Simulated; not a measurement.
**Calculated with an electronic-structure code: BiSI, relaxation**

The command:

```bash
dft run input.yaml --threads 2 --pin off --max-ram 3584MiB --backend cpu --events-out ev --progress --plain --runs-dir out
```

input.yaml:

```yaml
crystal:
  lattice:
    - [8.450258, 0.0, 0.0]
    - [0.0, 10.138311, 0.0]
    - [0.0, 0.0, 4.135232]
  atoms:
    - { symbol: Bi, position: [0.13, 0.127, 0.25] }
    - { symbol: Bi, position: [0.87, 0.873, 0.75] }
    - { symbol: Bi, position: [0.63, 0.373, 0.25] }
    - { symbol: Bi, position: [0.37, 0.627, 0.75] }
    - { symbol: I, position: [0.48, 0.82, 0.25] }
    - { symbol: I, position: [0.52, 0.18, 0.75] }
    - { symbol: I, position: [0.98, 0.68, 0.25] }
    - { symbol: I, position: [0.02, 0.32, 0.75] }
    - { symbol: S, position: [0.825, 0.04, 0.25] }
    - { symbol: S, position: [0.175, 0.96, 0.75] }
    - { symbol: S, position: [0.325, 0.46, 0.25] }
    - { symbol: S, position: [0.675, 0.54, 0.75] }
  symmetry: { tolerance: 0.0003 }
kpoints:
  mp_grid: { grid: [3, 3, 6], shift: [0, 0, 0] }
magnetization:
  spin_polarized: false
scf:
  occupations: { method: fermi_dirac, width: 0.0476 }
  lower_state_search: "off"
hamiltonian:
  pseudopotentials: { kind: paw }
  xc: pbe
basis:
  ecutwfc: 420
  fft_grid_basis: typed
relax:
  max_steps: 40
  f_tol: 0.03
output:
  forces: true
  stress: true
  eigenvalues: true
  bader: true
  populations: true
  elf: true
  write_potential: true
  volumetric_format: npy
  dos:
    e_range: [-12, 8]
    de: 0.05
    projected: { site_lists: { Bi: [Bi], I: [I], S: [S] } }
checkpoint:
  read: saved_state
```

Origin of the cell: a database entry, scaled a little.

The saved state is a converged single point of the same cell.

Steps:

```csv
step,ΔF (meV/atom),max force component (eV/Å),SCF iterations,step was
1,0.0,1.127,6,accepted
2,-88.3,0.285,6,accepted
3,-92.4,0.295,6,accepted
4,-95.9,0.050,6,accepted
5,-96.0,0.003,6,accepted
```

Step 1, with forces in eV/Å:

```xyz
12
Lattice="8.450 0.000 0.000 0.000 10.138 0.000 0.000 0.000 4.135" Properties=species:S:1:pos:R:3:forces:R:3 pbc="T T T" step=1
Bi    1.099    1.288    1.034    0.056   -0.575    0.000
Bi    7.352    8.851    3.101   -0.056    0.575    0.000
Bi    5.324    3.782    1.034    0.056    0.575    0.000
Bi    3.127    6.357    3.101   -0.056   -0.575    0.000
I     4.056    8.313    1.034    0.908    1.127    0.000
I     4.394    1.825    3.101   -0.908   -1.127    0.000
I     8.281    6.894    1.034    0.908   -1.127    0.000
I     0.169    3.244    3.101   -0.908    1.127    0.000
S     6.971    0.406    1.034    0.704    0.867    0.000
S     1.479    9.733    3.101   -0.704   -0.867    0.000
S     2.746    4.664    1.034    0.704   -0.867    0.000
S     5.704    5.475    3.101   -0.704    0.867    0.000
```

Step 2, with forces in eV/Å:

```xyz
12
Lattice="8.450 0.000 0.000 0.000 10.138 0.000 0.000 0.000 4.135" Properties=species:S:1:pos:R:3:forces:R:3 pbc="T T T" step=2
Bi    1.105    1.260    1.034    0.285   -0.043    0.000
Bi    7.346    8.878    3.101   -0.285    0.043    0.000
Bi    5.330    3.809    1.034    0.285    0.043    0.000
Bi    3.120    6.329    3.101   -0.285   -0.043    0.000
I     4.189    8.456    1.034    0.254    0.101    0.000
I     4.261    1.683    3.101   -0.254   -0.101    0.000
I     8.415    6.752    1.034    0.254   -0.101    0.000
I     0.036    3.386    3.101   -0.254    0.101    0.000
S     7.063    0.542    1.034    0.052   -0.015    0.000
S     1.387    9.597    3.101   -0.052    0.015    0.000
S     2.838    4.527    1.034    0.052    0.015    0.000
S     5.612    5.611    3.101   -0.052   -0.015    0.000
```

Step 3, with forces in eV/Å:

```xyz
12
Lattice="8.450 0.000 0.000 0.000 10.138 0.000 0.000 0.000 4.135" Properties=species:S:1:pos:R:3:forces:R:3 pbc="T T T" step=3
Bi    1.165    1.286    1.034   -0.005   -0.295    0.000
Bi    7.286    8.852    3.101    0.005    0.295    0.000
Bi    5.390    3.783    1.034   -0.005    0.295    0.000
Bi    3.061    6.355    3.101    0.005   -0.295    0.000
I     4.223    8.453    1.034    0.170    0.100    0.000
I     4.228    1.686    3.101   -0.170   -0.100    0.000
I     8.448    6.755    1.034    0.170   -0.100    0.000
I     0.002    3.383    3.101   -0.170    0.100    0.000
S     7.096    0.539    1.034    0.042   -0.047    0.000
S     1.354    9.599    3.101   -0.042    0.047    0.000
S     2.871    4.530    1.034    0.042    0.047    0.000
S     5.579    5.608    3.101   -0.042   -0.047    0.000
```

Step 4, with forces in eV/Å:

```xyz
12
Lattice="8.450 0.000 0.000 0.000 10.138 0.000 0.000 0.000 4.135" Properties=species:S:1:pos:R:3:forces:R:3 pbc="T T T" step=4
Bi    1.166    1.256    1.034    0.017   -0.050    0.000
Bi    7.284    8.882    3.101   -0.017    0.050    0.000
Bi    5.391    3.813    1.034    0.017    0.050    0.000
Bi    3.059    6.325    3.101   -0.017   -0.050    0.000
I     4.285    8.442    1.034    0.029    0.030    0.000
I     4.165    1.696    3.101   -0.029   -0.030    0.000
I     8.511    6.765    1.034    0.029   -0.030    0.000
I    -0.060    3.373    3.101   -0.029    0.030    0.000
S     7.092    0.543    1.034   -0.003   -0.022    0.000
S     1.358    9.595    3.101    0.003    0.022    0.000
S     2.867    4.526    1.034   -0.003    0.022    0.000
S     5.583    5.612    3.101    0.003   -0.022    0.000
```

Step 5, with forces in eV/Å:

```xyz
12
Lattice="8.450 0.000 0.000 0.000 10.138 0.000 0.000 0.000 4.135" Properties=species:S:1:pos:R:3:forces:R:3 pbc="T T T" step=5
Bi    1.169    1.251    1.034    0.003   -0.001    0.000
Bi    7.281    8.887    3.101   -0.003    0.001    0.000
Bi    5.394    3.818    1.034    0.003    0.001    0.000
Bi    3.056    6.320    3.101   -0.003   -0.001    0.000
I     4.297    8.444    1.034    0.001    0.003    0.000
I     4.154    1.695    3.101   -0.001   -0.003    0.000
I     8.522    6.764    1.034    0.001   -0.003    0.000
I    -0.071    3.375    3.101   -0.001    0.003    0.000
S     7.092    0.542    1.034   -0.001    0.000    0.000
S     1.358    9.597    3.101    0.001    0.000    0.000
S     2.867    4.528    1.034   -0.001    0.000    0.000
S     5.584    5.611    3.101    0.001    0.000    0.000
```

```
Free energy lowered by  : 96.0 meV/atom
Final pressure          : 2.48 GPa
Relaxation steps listed : 5
Gap on the mesh         : 1.80 eV
```

Caveats: no spin-orbit coupling, though heavy elements are present; the SCF threshold is looser than advised for a stress; the relaxation held the start's symmetry, so the end may be a saddle point.

Time: 310 s of wall time on 2 CPU thread(s) of a shared host, from a saved density.
